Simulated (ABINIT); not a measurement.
# Li (Im-3m) in ABINIT: a series of runs

One crystal, Li, is run at these levels: WC, PBEsol, r2SCAN; tasks: equation of state, band structure.

Program: ABINIT 10.8.3 (patched build). These are calculated values, not measurements. Logs are shortened: lines on timing, memory, paths and dates and some standing lists are left out, and cuts for length are marked. The log counts tension as positive stress, the text compression.

## 1. The structure

The structure is cubic, space group Im-3m (No. 229). The conventional cell has a = 3.509 Å, b = 3.509 Å, c = 3.509 Å, α = 90.00°, β = 90.00°, γ = 90.00°. Li (site symmetry m-3m) is surrounded by 8 Li at 3.04 Å.

## 2. Equation of state, WC

run.abi reads:

```
ndtset 7
getwfk -1
scalecart1 3*0.9795861087
scalecart2 3*0.9864848297
scalecart3 3*0.9932883884
scalecart4 3*1.0000000000
scalecart5 3*1.0066227096
scalecart6 3*1.0131594038
scalecart7 3*1.0196128224

pp_dirpath "./"
pseudos "Li.GGA_PBE-JTH.xml"

acell 5.7431478281 5.7431478281 5.7431478281
rprim
    -0.5773502692     0.5773502692     0.5773502692
     0.5773502692    -0.5773502692     0.5773502692
     0.5773502692     0.5773502692    -0.5773502692
ntypat 1
znucl 3
natom 1
typat 1
xred
     0.0000000000     0.0000000000     0.0000000000

ecut 15.0
pawecutdg 30.0

kptopt 1
ngkpt 11 11 11
nshiftk 1
shiftk 0.0 0.0 0.0

ixc 23

nband 6
occopt 3
tsmear 0.05 eV

nstep 100
tolvrs 1.0e-9

iomode 3
prtwf 1
prtden 0
prteig 0
prtebands 0
enunit 2
```

Potentials or basis: JTH PAW PBE v2.0.

Run with:

```console
abinit run.abi > log 2>&1
```

run.abo:

```text
.Version 10.8.3 of ABINIT
 DATASET    1 : space group Im -3 m (#229); Bravais cI (body-center cubic)
================================================================================
 Values of the parameters that define the memory need for DATASET  1.
     intxc =       0    ionmov =       0      iscf =      17    lmnmax =       9
     lnmax =       5     mgfft =      20  mpssoang =       2    mqgrid =    3001
     natom =       1  nloc_mem =       2    nspden =       1   nspinor =       1
    nsppol =       1      nsym =      48    n1xccc =       1    ntypat =       1
    occopt =       3   xclevel =       2
       mpw =         392          nfft =        8000          nkpt =          56
 PAW method is used; the additional fine FFT grid is defined by:
   mgfftf=        30    nfftf =     27000
================================================================================
================================================================================
[... 71 lines left out ...]
 DATASET    7 : space group Im -3 m (#229); Bravais cI (body-center cubic)
================================================================================
 Values of the parameters that define the memory need for DATASET  7.
     intxc =       0    ionmov =       0      iscf =      17    lmnmax =       9
     lnmax =       5     mgfft =      24  mpssoang =       2    mqgrid =    3001
     natom =       1  nloc_mem =       2    nspden =       1   nspinor =       1
    nsppol =       1      nsym =      48    n1xccc =       1    ntypat =       1
    occopt =       3   xclevel =       2
       mpw =         444          nfft =       13824          nkpt =          56
 PAW method is used; the additional fine FFT grid is defined by:
   mgfftf=        30    nfftf =     27000
================================================================================
================================================================================

--------------------------------------------------------------------------------
------------- Echo of variables that govern the present computation ------------
--------------------------------------------------------------------------------
 -outvars: echo values of preprocessed input variables --------
            acell      5.7431478281E+00  5.7431478281E+00  5.7431478281E+00 Bohr
              amu      6.94100000E+00
             ecut      1.50000000E+01 Hartree
           enunit           2
           getwfk          -1
                       outvar_i_n : Printing only first  50 k-points.
              ixc          23
           jdtset        1    2    3    4    5    6    7
                       outvar_i_n : Printing only first  50 k-points.
         kptrlatt       11    0    0      0   11    0      0    0   11
          kptrlen1     6.18849862E+01
          kptrlen2     6.23208103E+01
          kptrlen3     6.27506226E+01
          kptrlen4     6.31746261E+01
          kptrlen5     6.35930133E+01
          kptrlen6     6.40059665E+01
          kptrlen7     6.44136588E+01
            natom           1
            nband           6
           ndtset           7
            ngfft1         20      20      20
            ngfft2         20      20      20
            ngfft3         20      20      20
            ngfft4         20      20      20
            ngfft5         24      24      24
            ngfft6         24      24      24
            ngfft7         24      24      24
          ngfftdg          30      30      30
             nkpt          56
            nstep         100
             nsym          48
           ntypat           1
                       prtocc : prtvol=0, do not print more k-points.
           occopt           3
        pawecutdg      3.00000000E+01 Hartree
         pawxcdev           0
           prtden           0
        prtebands           0
           prteig           0
            rprim1    -5.6556430356E-01  5.6556430356E-01  5.6556430356E-01
                       5.6556430356E-01 -5.6556430356E-01  5.6556430356E-01
                       5.6556430356E-01  5.6556430356E-01 -5.6556430356E-01
            rprim2    -5.6954728199E-01  5.6954728199E-01  5.6954728199E-01
                       5.6954728199E-01 -5.6954728199E-01  5.6954728199E-01
                       5.6954728199E-01  5.6954728199E-01 -5.6954728199E-01
            rprim3    -5.7347531844E-01  5.7347531844E-01  5.7347531844E-01
                       5.7347531844E-01 -5.7347531844E-01  5.7347531844E-01
                       5.7347531844E-01  5.7347531844E-01 -5.7347531844E-01
            rprim4    -5.7735026920E-01  5.7735026920E-01  5.7735026920E-01
                       5.7735026920E-01 -5.7735026920E-01  5.7735026920E-01
                       5.7735026920E-01  5.7735026920E-01 -5.7735026920E-01
            rprim5    -5.8117389237E-01  5.8117389237E-01  5.8117389237E-01
                       5.8117389237E-01 -5.8117389237E-01  5.8117389237E-01
                       5.8117389237E-01  5.8117389237E-01 -5.8117389237E-01
            rprim6    -5.8494785453E-01  5.8494785453E-01  5.8494785453E-01
                       5.8494785453E-01 -5.8494785453E-01  5.8494785453E-01
                       5.8494785453E-01  5.8494785453E-01 -5.8494785453E-01
            rprim7    -5.8867373749E-01  5.8867373749E-01  5.8867373749E-01
                       5.8867373749E-01 -5.8867373749E-01  5.8867373749E-01
                       5.8867373749E-01  5.8867373749E-01 -5.8867373749E-01
          spgroup         229
           tolvrs      1.00000000E-09
           tsmear      1.83746611E-03 Hartree
            typat      1
           useylm           1
                       outvars : Printing only first  50 k-points.
            znucl        3.00000

================================================================================

 chkinp: Checking input parameters for consistency, jdtset=   1.

 chkinp: Checking input parameters for consistency, jdtset=   2.
[... 40 lines left out ...]
 getcut: wavevector=  0.0000  0.0000  0.0000  ngfft=  30  30  30
         ecut(hartree)=     30.000   => boxcut(ratio)=   2.16273

--- Pseudopotential description ------------------------------------------------
- pspini: atom type   1  psp file is ./Li.GGA_PBE-JTH.xml
 Pseudopotential format is: paw10
 basis_size (lnmax)=  5 (lmn_size=  9), orbitals=   0   0   0   1   1
 Spheres core radius: rc_sph= 1.60264751
 Shapefunction is BESSEL type: shapef(r,l)=aa(1,l)*jl(q(1,l)*r)+aa(2,l)*jl(q(2,l)*r)
 Radius for shape functions =  1.30023672
 Compensation charge density is not taken into account in XC energy/potential

   1.71693665E+01                                ecore*ucvol(ha*bohr**3)
--------------------------------------------------------------------------------

================================================================================

--- !BeginCycle
iteration_state: {dtset: 1, }
solver: {iscf: 17, nstep: 100, nline: 4, wfoptalg: 10, }
tolerances: {tolvrs: 1.00E-09, }
...
[... 656 lines left out ...]
 getcut: wavevector=  0.0000  0.0000  0.0000  ngfft=  24  24  24
         ecut(hartree)=     15.000   => boxcut(ratio)=   2.38113

 getcut : COMMENT -
  Note that boxcut > 2.2 ; recall that boxcut=Gcut(box)/Gcut(sphere) = 2
  is sufficient for exact treatment of convolution.
  Such a large boxcut is a waste : you could raise ecut
  e.g. ecut=   21.261740 Hartrees makes boxcut=2

 Fine grid specifications (used for densities):

 getcut: wavevector=  0.0000  0.0000  0.0000  ngfft=  30  30  30
         ecut(hartree)=     30.000   => boxcut(ratio)=   2.10464
--------------------------------------------------------------------------------
[... 160 lines left out ...]
 getcut: wavevector=  0.0000  0.0000  0.0000  ngfft=  24  24  24
         ecut(hartree)=     15.000   => boxcut(ratio)=   2.36577

 getcut : COMMENT -
  Note that boxcut > 2.2 ; recall that boxcut=Gcut(box)/Gcut(sphere) = 2
  is sufficient for exact treatment of convolution.
  Such a large boxcut is a waste : you could raise ecut
  e.g. ecut=   20.988272 Hartrees makes boxcut=2

 Fine grid specifications (used for densities):

 getcut: wavevector=  0.0000  0.0000  0.0000  ngfft=  30  30  30
         ecut(hartree)=     30.000   => boxcut(ratio)=   2.09107
--------------------------------------------------------------------------------
[... 160 lines left out ...]
 getcut: wavevector=  0.0000  0.0000  0.0000  ngfft=  24  24  24
         ecut(hartree)=     15.000   => boxcut(ratio)=   2.35080

 getcut : COMMENT -
  Note that boxcut > 2.2 ; recall that boxcut=Gcut(box)/Gcut(sphere) = 2
  is sufficient for exact treatment of convolution.
  Such a large boxcut is a waste : you could raise ecut
  e.g. ecut=   20.723432 Hartrees makes boxcut=2

 Fine grid specifications (used for densities):

 getcut: wavevector=  0.0000  0.0000  0.0000  ngfft=  30  30  30
         ecut(hartree)=     30.000   => boxcut(ratio)=   2.07783
--------------------------------------------------------------------------------
[... 129 lines left out ...]
-Cartesian components of stress tensor (GPa)         [Pressure= -1.2640E+00 GPa]
- sigma(1 1)=  1.26397893E+00  sigma(3 2)=  0.00000000E+00
- sigma(2 2)=  1.26397893E+00  sigma(3 1)=  0.00000000E+00
- sigma(3 3)=  1.26397893E+00  sigma(2 1)=  0.00000000E+00

== END DATASET(S) ==============================================================
================================================================================

 -outvars: echo values of variables after computation  --------
            acell      5.7431478281E+00  5.7431478281E+00  5.7431478281E+00 Bohr
           etotal1    -7.4847831330E+00
           etotal2    -7.4847865187E+00
           etotal3    -7.4847631848E+00
           etotal4    -7.4847148275E+00
           etotal5    -7.4846438156E+00
           etotal6    -7.4845518078E+00
           etotal7    -7.4844403933E+00
            fcart1    -0.0000000000E+00 -0.0000000000E+00 -0.0000000000E+00
            fcart2    -0.0000000000E+00 -0.0000000000E+00 -0.0000000000E+00
            fcart3    -0.0000000000E+00 -0.0000000000E+00 -0.0000000000E+00
            fcart4    -0.0000000000E+00 -0.0000000000E+00 -0.0000000000E+00
            fcart5    -0.0000000000E+00 -0.0000000000E+00 -0.0000000000E+00
            fcart6    -0.0000000000E+00 -0.0000000000E+00 -0.0000000000E+00
            fcart7    -0.0000000000E+00 -0.0000000000E+00 -0.0000000000E+00
            rprim1    -5.6556430356E-01  5.6556430356E-01  5.6556430356E-01
                       5.6556430356E-01 -5.6556430356E-01  5.6556430356E-01
                       5.6556430356E-01  5.6556430356E-01 -5.6556430356E-01
[... 17 lines left out ...]
                       5.8867373749E-01  5.8867373749E-01 -5.8867373749E-01
           strten1    -4.1206743595E-06 -4.1206743595E-06 -4.1206743595E-06
                       0.0000000000E+00  0.0000000000E+00  0.0000000000E+00
           strten2     5.4038887715E-06  5.4038887715E-06  5.4038887715E-06
                       0.0000000000E+00  0.0000000000E+00  0.0000000000E+00
           strten3     1.4215781213E-05  1.4215781213E-05  1.4215781213E-05
                       0.0000000000E+00  0.0000000000E+00  0.0000000000E+00
           strten4     2.2324063985E-05  2.2324063985E-05  2.2324063985E-05
                       0.0000000000E+00  0.0000000000E+00  0.0000000000E+00
           strten5     2.9799582262E-05  2.9799582262E-05  2.9799582262E-05
                       0.0000000000E+00  0.0000000000E+00  0.0000000000E+00
           strten6     3.6671709042E-05  3.6671709042E-05  3.6671709042E-05
                       0.0000000000E+00  0.0000000000E+00  0.0000000000E+00
           strten7     4.2961770709E-05  4.2961770709E-05  4.2961770709E-05
                       0.0000000000E+00  0.0000000000E+00  0.0000000000E+00
 Calculation completed.
```

Wall time 22 s (1 thread of Arm Neoverse V1, shared host); peak memory 0.15 GiB.

What came out:

* Equilibrium volume: 20.58 Å³/atom
* Bulk modulus: 13.3 GPa
* Pressure derivative of the bulk modulus: 2.9

Energy against volume, from the lowest point:
```tsv
volume (Å³/atom)	energy (meV/atom)
20.312	0.09
20.744	0.00
21.177	0.63
21.609	1.95
22.041	3.88
22.473	6.39
22.905	9.42
```

Caveat: pressures at fixed basis lie under the slope of the energies; the PAW data sets were made with another functional, which shifts forces and pressure a little.

## 3. Equation of state, PBEsol

run.abi reads:

```
ndtset 7
getwfk -1
scalecart1 3*0.9795861087
scalecart2 3*0.9864848297
scalecart3 3*0.9932883884
scalecart4 3*1.0000000000
scalecart5 3*1.0066227096
scalecart6 3*1.0131594038
scalecart7 3*1.0196128224

pp_dirpath "./"
pseudos "Li.GGA_PBE-JTH.xml"

acell 3*1.0
rprim
    -3.3158079446     3.3158079446     3.3158079446
     3.3158079446    -3.3158079446     3.3158079446
     3.3158079446     3.3158079446    -3.3158079446
ntypat 1
znucl 3
natom 1
typat 1
xred
     0.0000000000     0.0000000000     0.0000000000

ecut 13.0
pawecutdg 26.0

kptopt 1
ngkpt 11 11 11
nshiftk 1
shiftk 0.0 0.0 0.0

ixc -116133

nband 6
occopt 3
tsmear 0.00183747

nstep 100
tolvrs 1.0e-9

iomode 3
prtwf 1
prtden 0
prteig 0
prtebands 0
enunit 1
```

Potentials or basis: JTH PAW PBE v2.0.

Run with:

```console
abinit run.abi > log 2>&1
```

Run time: 24 s. Hardware: 1 thread of Arm Neoverse V1, shared host; peak memory 0.15 GiB.

It converged, with:

| Quantity | Value |
| --- | --- |
| Equilibrium volume | 20.33 Å³/atom (rough: see the caveat) |
| Bulk modulus | 14.2 GPa (rough) |

Energy against volume, from the lowest point:
```csv
volume (Å³/atom),energy (meV/atom)
20.312,0.00
20.744,0.36
21.177,1.46
21.609,3.27
22.041,5.64
22.473,8.59
22.905,12.06
```

Caveat: pressures at fixed basis lie under the slope of the energies; the minimum lies near or beyond the end of the volumes run; the PAW data sets were made with another functional, which shifts forces and pressure a little.

## 4. Band structure, r2SCAN

run.abi reads:

```
# Datasets: ground state, then fixed potential
ndtset 2

# Pseudopotentials
pp_dirpath "./"
pseudos "Li.upf"

# Structure
acell 3*1.0 Angstrom
rprim
    -1.7546500000     1.7546500000     1.7546500000
     1.7546500000    -1.7546500000     1.7546500000
     1.7546500000     1.7546500000    -1.7546500000
ntypat 1
znucl 3
natom 1
typat 1
xcart
     0.0000000000     0.0000000000     0.0000000000

# Plane-wave basis
ecut 44.0

# Exchange and correlation
ixc -497498
usekden 1

# Bands and occupations
occopt 3
tsmear 0.00183747

# SCF cycle
nstep 100

# Output
iomode 3
prtwf 0
prteig 0
prtebands 0
enunit 1
prtden1 1
prtkden1 1
prtvha1 1
prtvclmb1 1
prtpot1 1
prtelf1 1

# Dataset 1
kptopt1 1
ngkpt1 11 11 11
nshiftk1 1
shiftk1 0.0 0.0 0.0
nband1 6
tolvrs1 1.0e-9

# Dataset 2: bands along G-H-N-G-P-H
iscf2 -2
getden2 1
getkden2 1
nband2 12
nbdbuf2 4
tolwfr2 1.0e-11
kptopt2 -5
ndivsm2 8
prteig2 1
prtvol2 -3
kptbounds2
     0.0000000000     0.0000000000     0.0000000000
     0.5000000000    -0.5000000000     0.5000000000
     0.0000000000     0.0000000000     0.5000000000
     0.0000000000     0.0000000000     0.0000000000
     0.2500000000     0.2500000000     0.2500000000
     0.5000000000    -0.5000000000     0.5000000000
```

Potentials or basis: PseudoDojo NC SR PBE v0.4.1 standard.

Run with:

```console
abinit run.abi > log 2>&1
```

Run time: 93 s. Hardware: 1 thread of Arm Neoverse V1, shared host; peak memory 0.15 GiB.

The run converged. Its results:

| Item | Value |
| --- | --- |
| Free energy | -196.5320 eV |
| Pressure | -0.2 GPa |
| Band gap on the k mesh | none (metal or under the smearing width) |
| Valence electrons inside the program's atomic spheres | Li 2.17 (radii [1.0584] Å) |

Levels at the corners of the path, in eV from the Fermi level:
```csv
point,band 1,band 2,band 3,band 4
Γ,-48.04,-3.85,15.57,15.57
H,-48.01,5.85,5.85,5.85
N,-48.02,0.28,3.24,11.01
Γ,-48.04,-3.85,15.57,15.57
P,-48.02,3.53,3.53,3.53
H,-48.01,5.85,5.85,5.85
```

Caveat: a meta-GGA on norm-conserving files made for a GGA shifts volumes by about 1 %; the potentials were made for another functional, which shifts forces and pressure.

## 5. Equation of state, r2SCAN

run.abi reads:

```
# Datasets: one volume each
ndtset 7
getwfk -1
scalecart1 3*0.9795861087
scalecart2 3*0.9864848297
scalecart3 3*0.9932883884
scalecart4 3*1.0000000000
scalecart5 3*1.0066227096
scalecart6 3*1.0131594038
scalecart7 3*1.0196128224

# Pseudopotentials
pp_dirpath "./"
pseudos "Li.LDA_PW-JTH.xml"

# Structure
acell 5.7431478281 5.7431478281 5.7431478281
rprim
    -0.5773502692     0.5773502692     0.5773502692
     0.5773502692    -0.5773502692     0.5773502692
     0.5773502692     0.5773502692    -0.5773502692
ntypat 1
znucl 3
natom 1
typat 1
xred
     0.0000000000     0.0000000000     0.0000000000

# Plane-wave basis
ecut 18.0
pawecutdg 36.0

# k points
kptopt 1
ngkpt 11 11 11
nshiftk 1
shiftk 0.0 0.0 0.0

# Exchange and correlation
ixc -497498
usekden 1
pawxcdev 0

# Bands and occupations
nband 6
occopt 3
tsmear 0.00183747

# SCF cycle
nstep 100
tolvrs 1.0e-7

# Output
iomode 3
prtwf 1
prtden 0
prteig 0
prtebands 0
```

Potentials or basis: JTH PAW LDA v2.0.

Run with:

```console
abinit run.abi > log 2>&1
```

It took 90 s on 1 thread of Arm Neoverse V1, shared host; peak memory 0.15 GiB.

Results (log left out):

```
Equilibrium volume                      : 21.00 Å³/atom
Bulk modulus                            : 12.8 GPa
Pressure derivative of the bulk modulus : 3.2 (rough: it moves with the points fitted)
```

Energy against volume, from the lowest point:
| volume (Å³/atom) | energy (meV/atom) |
| --- | --- |
| 20.312 | 0.87 |
| 20.744 | 0.04 |
| 21.177 | 0.00 |
| 21.609 | 0.59 |
| 22.041 | 1.81 |
| 22.473 | 3.68 |
| 22.905 | 5.99 |

Caveat: pressures at fixed basis lie under the slope of the energies; the PAW data sets were made with another functional, which shifts forces and pressure a little.

## 6. Overview

| task | level | potentials or basis | cutoff (eV) | fine-grid cutoff | V0 of scaled cells (Å³/atom) | B0 (GPa) |
| --- | --- | --- | --- | --- | --- | --- |
| equation of state | WC | JTH PAW PBE v2.0 | 408 | 816.342 eV | 20.58 | 13 |
| equation of state | PBEsol | JTH PAW PBE v2.0 | 354 | 707.496 eV | - | - |
| band structure | r2SCAN | PseudoDojo NC SR PBE v0.4.1 standard | 1197 | - | - | - |
| equation of state | r2SCAN | JTH PAW LDA v2.0 | 490 | 979.61 eV | 21.00 | 13 |

Alike in all rows: no spin polarisation; cell as given; k mesh 11 × 11 × 11; smearing fermi-dirac 0.05 eV.

Caveats: pressures at fixed basis lie under the slope of the energies (some runs); the PAW data sets were made with another functional, which shifts forces and pressure a little (some runs); the minimum lies near or beyond the end of the volumes run (some runs); a meta-GGA on norm-conserving files made for a GGA shifts volumes by about 1 % (some runs); the potentials were made for another functional, which shifts forces and pressure (some runs).

Absolute energies hang on the potentials; compare differences alone.

## 7. Against experiment

Step 2. The cell as given is a measured one (21.61 Å³/atom); WC puts the equilibrium volume -4.8 % from it, thermal expansion not counted.

Step 5. The cell as given is a measured one (21.61 Å³/atom); r2SCAN puts the equilibrium volume -2.8 % from it, thermal expansion not counted.
